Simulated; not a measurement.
ZnCdS2 (P-4m2): gap against strain (isotropic on every length)

ZnCdS2 (P-4m2) from a database structure, relaxed with r2SCAN, then strained (isotropic on every length; changes of length per length, axes as in the cell below) with the atoms relaxed again within the symmetry that is left. It is tetragonal, P-4m2 (No. 115); conventional cell a = 3.957 Å, c = 5.701 Å, 22.32 Å³ an atom. Zn is surrounded by 4 S at 2.35 Å; Cd is surrounded by 4 S at 2.53 Å; S is surrounded by 2 Zn at 2.35 Å and 2 Cd at 2.53 Å. Spin-unpolarised throughout; all numbers are computed.

```xyz
4
Lattice="3.9571 0.0000 0.0000 0.0000 3.9571 0.0000 0.0000 0.0000 5.7009" Properties=species:S:1:pos:R:3 pbc="T T T"
Zn    0.0000    0.0000    2.8504
Cd    1.9785    1.9785    0.0000
S     1.9785    0.0000    1.5732
S     0.0000    1.9785    4.1277
```

Gaps are the least over each mesh (PBE 6×6×4, r2SCAN 6×6×4, HSE06 4×4×4 when unstrained) and the special points, which keep their unstrained names; stress is the change from the unstrained cell, compression positive.

```tsv
strain (%)	gap, PBE (eV)	gap, r2SCAN (eV)	gap, HSE06 (eV)	edges, HSE06	mean stress, r2SCAN (GPa)	energy rise, r2SCAN (meV/atom)
-5.36	1.925	2.437	3.076	Γ	+16.34	149.3
0.0	1.443	1.928	2.550	Γ	0.00	0.0
+0.35	1.412	1.895	2.515	Γ	-0.70	0.5
+0.88	1.365	1.845	2.462	Γ	-1.70	3.3
```

Between zero and the nearest strains the slope of the HSE06 gap against strain is -0.098 eV per percent for negative and -0.100 for positive strain.

The runs are scalar-relativistic, without spin-orbit coupling.

The meshes of the hybrids are coarse, so their gaps aren't converged to the digits shown.

Wall times with 4 atoms in the input: PBE single point (4 runs), 3.8 to 4.5 s each; r2SCAN single point (4 runs), 9 to 10 s each; HSE06 single point (4 runs), 62 to 81 s each. They ran on 4 threads of Arm Neoverse N1. Launch command of the longest: `dft run input.yaml --threads 4 --pin off --max-ram 4608MiB --backend cpu --events-out ev --progress --plain --runs-dir out`. This isn't a like-for-like benchmark. The hosts were shared, so the times are rough. The program was a development build.
